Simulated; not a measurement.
# HgBr (Kuzminite) (I4/mmm): phonons with PBE

Aim: the phonons of HgBr (Kuzminite) with PBE.

All numbers are computed with an electronic-structure code; they aren't measurements. Logs are shortened: lines on timing, memory, paths and dates and some standing lists are left out, and cuts for length are marked.

## Step 1: The structure

It takes space group I4/mmm (No. 139, tetragonal). Conventional cell: a = 4.660 Å, b = 4.660 Å, c = 11.120 Å, α = 90.00°, β = 90.00°, γ = 90.00°. Hg (site symmetry 4mm) has 1 Br at 2.57 Å and 1 Hg at 2.58 Å as nearest neighbours. Around Br (site symmetry 4mm) lie 1 Hg at 2.57 Å.

## Step 2: Phonons, PBE

Input file input.yaml:

```yaml
crystal:
  lattice:
    - [-2.33, 2.33, 5.56]
    - [2.33, -2.33, 5.56]
    - [2.33, 2.33, -5.56]
  atoms:
    - { symbol: Hg, position: [0.884, 0.884, 0.0] }
    - { symbol: Hg, position: [0.116, 0.116, 0.0] }
    - { symbol: Br, position: [0.653, 0.653, 0.0] }
    - { symbol: Br, position: [0.347, 0.347, 0.0] }
kpoints:
  mp_grid: { grid: [8, 8, 8] }
scf:
  occupations: { method: fermi_dirac, width: 0.05 }
hamiltonian:
  xc: pbe
  pseudopotentials: { kind: all_electron, lapw: { basis_error: 0.002 } }
output: {}
phonons:
  method: fd
  supercell: [1, 1, 1]
```

Potentials or basis: all-electron LAPW, scalar-relativistic.

Launch:

```console
> dft run input.yaml --threads 2 --pin off --max-ram 6144MiB --backend cpu --events-out ev --progress --plain --runs-dir out
```

Standard output:

```text
Warning: RAYON_NUM_THREADS=2 ignored (pool sized by the plan → 2); use --threads N
LAPW: plane waves up to 9.185 Å⁻¹, error target 2.0e-3 eV per atom; small_component_spin mean_spin; Br in spheres of 1.240 Å, 25 of its electrons in bands, Dirac shells []; Hg in spheres of 1.251 Å, 44 of its electrons in bands, Dirac shells [] (how accurate: hamiltonian.pseudopotentials.lapw.basis_error, Limitations)
Engine: dft, aarch64-unknown-linux-gnu
Pseudopotentials: kind: all_electron
Pseudopotential: Hg, LAPW, valence charge 44, lapw/all_electron/scalar/gaussian/Hg, Koelling and Harmon's equation, gaussian nucleus
Pseudopotential: Br, LAPW, valence charge 25, lapw/all_electron/scalar/gaussian/Br, Koelling and Harmon's equation, gaussian nucleus
Functional definition: PBE
  parameter kappa = 0.804
  parameter beta = 0.06672455060314922
  exchange = pbe_x(kappa = kappa, mu = beta*pi^2/3)
  correlation = pbe_c(beta = beta)
Crystal: 4 atoms, lattice volume = 120.739 Å³
Basis set: ecut = 321.4065675928476 eV, 1613 PW (Γ), FFT grids on a1+a3, a2+a3, a3, exchange–correlation at level 2
Bands: 83, of which v1, the nominal top of the filled ones, is band 69 counted from 1 (68 counted from 0)
Symmetry: 16 space group operations
k-points: 59 of 512
Non-local potential: Hg, projectors of the file, none
Non-local potential: Br, projectors of the file, none
Initial density: superposition of atomic densities (chi_scale 0.1, normalization cell, long waves kept (reshape's long-wave potential 0.09 eV rms))
Initial wavefunctions: plane waves of lowest kinetic energy (no species holds an atomic orbital)
Functional: x = pbe(κ = 0.804, μ = 0.2195149727645171), c = pbe(β = 0.06672455060314922)
iter 1 solved again at ethr=1.17e-3 eV; its pass at ethr=1.00e-1 eV (dr2=1.62e0 eV) is discarded
SCF iter   1: F=—  HF=-1209512.299524 eV  |F-HF|=—  |Δ(HF+E_count)|=         —  Δρ=2.36e-2  dr2=1.62e0  ethr=1.17e-3  ⟨swp⟩=2.0  Hψ=28919  notcnv=0
preconditioner: auto → Resta (q_TF=auto, 2.790 Å⁻¹)  ε∞=3.3  [insulator: Δε(μ)=2.174 eV  Ē_g=13.651 eV  σ=0.050 eV  W_gap=1.00  n_scr=36 (ndim 8)  ℏωp=20.8 eV  f_vac=0.321  D(μ)=0.00/eV (n_scr^D=0)  ε∞_Penn≈3.3]
SCF iter   2: F=—  HF=-1209511.721444 eV  |F-HF|=—  |Δ(HF+E_count)|=   5.78e-1  Δρ=1.00e-2  dr2=2.60e-1  ethr=1.17e-3  ⟨swp⟩=2.9  Hψ=14947  notcnv=0
SCF iter   3: F=—  HF=-1209511.669122 eV  |F-HF|=—  |Δ(HF+E_count)|=   5.23e-2  Δρ=5.57e-3  dr2=8.07e-2  ethr=1.89e-4  ⟨swp⟩=2.0  Hψ=14498  notcnv=0
iter 4 solved again at ethr=2.20e-6 eV; its pass at ethr=5.85e-5 eV (dr2=3.03e-3 eV) is discarded
SCF iter   4: F=—  HF=-1209511.656393 eV  |F-HF|=—  |Δ(HF+E_count)|=         —  Δρ=1.55e-3  dr2=3.03e-3  ethr=2.20e-6  ⟨swp⟩=2.0  Hψ=24779  notcnv=0
the basis was enlarged: its passes take 268.1 KiB over the memory plan, 2 of 2 planned eigensolver slots
SCF iter   5: F=—  HF=-1209511.654748 eV  |F-HF|=—  |Δ(HF+E_count)|=   1.64e-3  Δρ=4.69e-4  dr2=2.21e-4  ethr=2.20e-6  ⟨swp⟩=2.5  Hψ=14026  notcnv=0
SCF iter   6: F=—  HF=-1209511.654852 eV  |F-HF|=—  |Δ(HF+E_count)|=   1.03e-4  Δρ=1.72e-4  dr2=3.00e-5  ethr=1.60e-7  ⟨swp⟩=3.0  Hψ=14237  notcnv=0
[... 46 lines left out ...]
SCF iter   2: F=—  HF=-1209511.654336 eV  |F-HF|=—  |Δ(HF+E_count)|=   8.69e-6  Δρ=6.63e-5  dr2=9.34e-6  ethr=2.69e-8  ⟨swp⟩=2.0  Hψ=35550  notcnv=0
SCF iter   3: F=—  HF=-1209511.654335 eV  |F-HF|=—  |Δ(HF+E_count)|=   9.75e-7  Δρ=2.40e-5  dr2=1.07e-6  ethr=6.77e-9  ⟨swp⟩=2.0  Hψ=35550  notcnv=0
SCF iter   4: F=—  HF=-1209511.654335 eV  |F-HF|=—  |Δ(HF+E_count)|=   1.93e-8  Δρ=8.41e-6  dr2=1.21e-7  ethr=7.75e-10  ⟨swp⟩=2.0  Hψ=35550  notcnv=0
SCF iter   5: F=—  HF=-1209511.654335 eV  |F-HF|=—  |Δ(HF+E_count)|=   3.54e-8  Δρ=3.41e-6  dr2=1.63e-8  ethr=8.80e-11  ⟨swp⟩=3.0  Hψ=36354  notcnv=0
SCF iter   6: F=—  HF=-1209511.654335 eV  |F-HF|=—  |Δ(HF+E_count)|=   1.05e-8  Δρ=1.22e-6  dr2=1.96e-9  ethr=1.82e-11 (applied; sched 1.18e-11)  ⟨swp⟩=3.0  Hψ=36385  notcnv=0
SCF iter   7: F=-1209511.654335 eV  HF=-1209511.654335 eV  |F-HF|=2.33e-10  |Δ(HF+E_count)|=   4.66e-9  Δρ=4.31e-7  dr2=3.00e-10  ethr=1.77e-11 (applied; sched 1.42e-12)  ⟨swp⟩=2.0  Hψ=35551  notcnv=0
SCF 5 converged in 7 iterations: F = -1209511.654335 eV  dr2 = 3.00e-10
SCF converged after 12 iterations
Free energy (F): -1209511.654908 eV
Harris-Foulkes:  -1209511.654908 eV  (|F-HF|=2.33e-10)
Internal energy: -1209511.654908 eV  (E = F + TS)
E sigma→0 (E₀):  -1209511.654908 eV
Fermi energy:    9.303053 eV
--- Per-component energies (eV) ---
  E_band       = -13796.801894
  E_kinetic    = 1366880.811919
  E_xc         = -25293.528157
  E_electrostatic = -2551098.938670  (all electrons and nuclei)
  E_smearing   = -0.000000  (= −TS)
  E_closure    = 0.000000  (closes the sum)
  E_atoms      = -1209506.400659  (free atoms, spherical and without spin; not in F)
  Σ components = -1209511.654908   (vs F -1209511.654908, Δ=0.00e0)
  Basis errors (estimates in eV, not in F): energy 6.1e-4 per atom: plane waves 5.2e-4 (3.0e-4 summed), levels above the bands 5.4e-103, relativity 1.4e-7, radial functions 8.9e-5, core shells 6.3e-7; eigenvalues (radial functions only) 1.4e-6; not estimated: angular momenta, meshes, grids; target (lapw.basis_error) 2.0e-3; muffin-tin radii Br 1.240 Å, Hg 1.251 Å
--- Forces (eV/Å), atoms counted from 1 ---
  atom   1  Hg     0.00000000     0.00000000    -0.07608528
  atom   2  Hg     0.00000000     0.00000000     0.07608528
  atom   3  Br     0.00000000     0.00000000    -0.07240158
  atom   4  Br     0.00000000    -0.00000000     0.07240158
  max |Σ_I F_I| component: 2.60e-18 eV/Å
--- Band table (eV; the first three rows and the last of 59) ---
  k-point 0: bands = ["-335.4499", "-335.4499", "-335.4464", "-335.4464", "-335.3956", "-335.3956", "-335.3956", "-335.3956", "-335.3877", "-335.3877", "-222.7997", "-222.7997", "-158.2962", "-158.2962", "-158.1747", "-158.1747", "-158.1747", "-158.1747", "-105.1611", "-105.1539", "-83.1452", "-83.1452", "-83.1452", "-83.1452", "-83.1097", "-83.1097", "-83.1073", "-83.1073", "-83.0946", "-83.0946", "-83.0942", "-83.0942", "-83.0916", "-83.0907", "-53.7833", "-53.6358", "-53.5741", "-53.5741", "-53.5611", "-53.5611", "-51.5720", "-51.5716", "-51.5400", "-51.5400", "-51.5399", "-51.5399", "-51.4488", "-51.4488", "-51.4486", "-51.4485", "-5.9228", "-5.3426", "1.2546", "2.3906", "2.3906", "2.9775", "2.9921", "3.1319", "3.2291", "3.2302", "3.2302", "3.5485", "5.1418", "5.4770", "5.5406", "6.5977", "6.5977", "7.0092", "7.0092", "11.3825", "14.1436", "14.1436", "15.1002", "15.4327", "16.3702", "17.5661", "17.5661", "18.9718", "18.9745", "19.2389", "21.1163", "21.1163", "21.4187"]
  k-point 1: bands = ["-335.4499", "-335.4499", "-335.4464", "-335.4464", "-335.3956", "-335.3956", "-335.3956", "-335.3956", "-335.3877", "-335.3877", "-222.7997", "-222.7997", "-158.2962", "-158.2962", "-158.1747", "-158.1747", "-158.1747", "-158.1747", "-105.1611", "-105.1539", "-83.1452", "-83.1452", "-83.1452", "-83.1452", "-83.1097", "-83.1097", "-83.1073", "-83.1073", "-83.0946", "-83.0946", "-83.0942", "-83.0942", "-83.0916", "-83.0907", "-53.7833", "-53.6358", "-53.5742", "-53.5741", "-53.5611", "-53.5611", "-51.5720", "-51.5716", "-51.5400", "-51.5400", "-51.5399", "-51.5399", "-51.4488", "-51.4488", "-51.4486", "-51.4485", "-5.8839", "-5.3570", "1.2592", "2.3558", "2.3866", "2.9560", "2.9913", "3.1195", "3.1278", "3.2405", "3.3243", "3.5109", "4.8349", "5.3242", "5.5267", "6.5102", "6.9602", "7.1150", "7.5586", "11.4817", "12.9968", "13.7124", "15.4862", "15.5377", "16.2574", "17.2736", "18.0664", "18.7783", "18.9035", "19.6646", "20.7178", "21.0467", "21.2167"]
  k-point 2: bands = ["-335.4499", "-335.4499", "-335.4464", "-335.4464", "-335.3956", "-335.3956", "-335.3956", "-335.3956", "-335.3877", "-335.3877", "-222.7997", "-222.7997", "-158.2962", "-158.2962", "-158.1747", "-158.1747", "-158.1747", "-158.1747", "-105.1611", "-105.1539", "-83.1452", "-83.1452", "-83.1452", "-83.1452", "-83.1097", "-83.1097", "-83.1073", "-83.1073", "-83.0946", "-83.0946", "-83.0942", "-83.0942", "-83.0916", "-83.0907", "-53.7833", "-53.6358", "-53.5742", "-53.5742", "-53.5611", "-53.5611", "-51.5720", "-51.5716", "-51.5400", "-51.5400", "-51.5399", "-51.5399", "-51.4488", "-51.4488", "-51.4486", "-51.4485", "-5.7927", "-5.3966", "1.2676", "2.2813", "2.3780", "2.9185", "3.0291", "3.0853", "3.1032", "3.2559", "3.3948", "3.4627", "4.5241", "5.2237", "5.7737", "6.2981", "6.8165", "7.6536", "7.6946", "11.6994", "12.6961", "13.2479", "14.7556", "15.1803", "15.7568", "17.6851", "19.0484", "19.1651", "19.2748", "20.0833", "20.6552", "21.0048", "21.4403"]
  k-point 58: bands = ["-335.4499", "-335.4499", "-335.4464", "-335.4464", "-335.3956", "-335.3956", "-335.3956", "-335.3956", "-335.3877", "-335.3877", "-222.7997", "-222.7997", "-158.2962", "-158.2962", "-158.1747", "-158.1747", "-158.1747", "-158.1747", "-105.1611", "-105.1539", "-83.1452", "-83.1452", "-83.1452", "-83.1452", "-83.1097", "-83.1097", "-83.1073", "-83.1073", "-83.0946", "-83.0946", "-83.0942", "-83.0942", "-83.0916", "-83.0907", "-53.7832", "-53.6359", "-53.5742", "-53.5742", "-53.5610", "-53.5610", "-51.5720", "-51.5716", "-51.5400", "-51.5400", "-51.5399", "-51.5399", "-51.4488", "-51.4488", "-51.4486", "-51.4485", "-5.7062", "-5.5616", "1.2562", "2.2834", "2.2834", "2.9243", "3.0431", "3.0650", "3.1762", "3.1865", "3.4731", "3.4731", "4.3622", "5.8201", "6.0835", "6.0835", "7.3107", "7.3107", "7.4771", "10.8143", "13.8188", "14.8505", "15.4657", "15.4657", "16.9478", "16.9478", "17.7686", "17.7686", "18.2720", "18.7023", "19.2604", "19.3868", "19.4299"]
--- Phonons: 4 displaced members + reference (amplitude 0.01 Å, Σ member SCF iterations 28) ---
  symmetry images taken by strict's conditions (phonons.symmetry_images: auto; settled by no image being taken that strict refuses)
  ASR residual: 3.189e-4 → 0.000e0 eV/Å²; symmetrization residual: 2.107e-4 eV/Å²
  largest component of a force at the reference: 7.6e-2 eV/Å
  ASR residual per site (eV/Å²): 5.34e-5 5.34e-5 3.19e-4 3.19e-4
  Γ frequencies (cm⁻¹): 0.00 0.00 0.00 33.51 33.51 47.28 47.28 85.86 85.86 129.75 159.88 214.94
  density of states and harmonic sums: on the 14×14×19 q-mesh, interpolated from the force constants of a 1×1×1 supercell (no non-analytic term)
  largest difference from the sums on the solved wave vectors: F 8.27e-1 eV, S 1.04e-3 and C_V 2.13e-4 eV/K
  zero-point energy: 0.054003 eV/cell   skipped modes (ω ≤ 0): 525, of them read as no rigid motion or as one in doubt: 522 (5.218e-1 modes/cell left out, lowest -46.01 cm⁻¹)   left out of the sums: 4.35e-2 of the cell's modes: C_V's classical limit lies that fraction below 3 k_B per atom; for a crystal, a wire or a layer, F and S can be off by more, and a phonons.interpolated_qmesh denser along its periods is the remedy for the sampling
```

It took 32 min on 2 threads of Arm Neoverse V1, shared host; peak memory 2.1 GiB.

Results:

| Item | Value |
| --- | --- |
| Free energy | -1209511.6549 eV |
| Largest force | 0.076 eV/Å |
| Band gap on the k mesh | 2.00 eV, indirect (least direct gap 2.66 eV) |
| Highest phonon frequency at Γ, LO-TO splitting left out | 215 cm⁻¹ |

Forces in eV/Å, atoms in the order of the input:
```
Hg   0.000  0.000 -0.076
Hg   0.000  0.000  0.076
Br   0.000  0.000 -0.072
Br   0.000  0.000  0.072
```

Phonon frequencies in cm⁻¹ (negative: imaginary):
```csv
q point,frequencies
"(0.000, 0.000, 0.000)",0 0 0 34 34 47 47 86 86 130 160 215
```

Caveat: spin-orbit coupling is left out, which moves the levels of the heavy elements. A k mesh can miss the band edges.
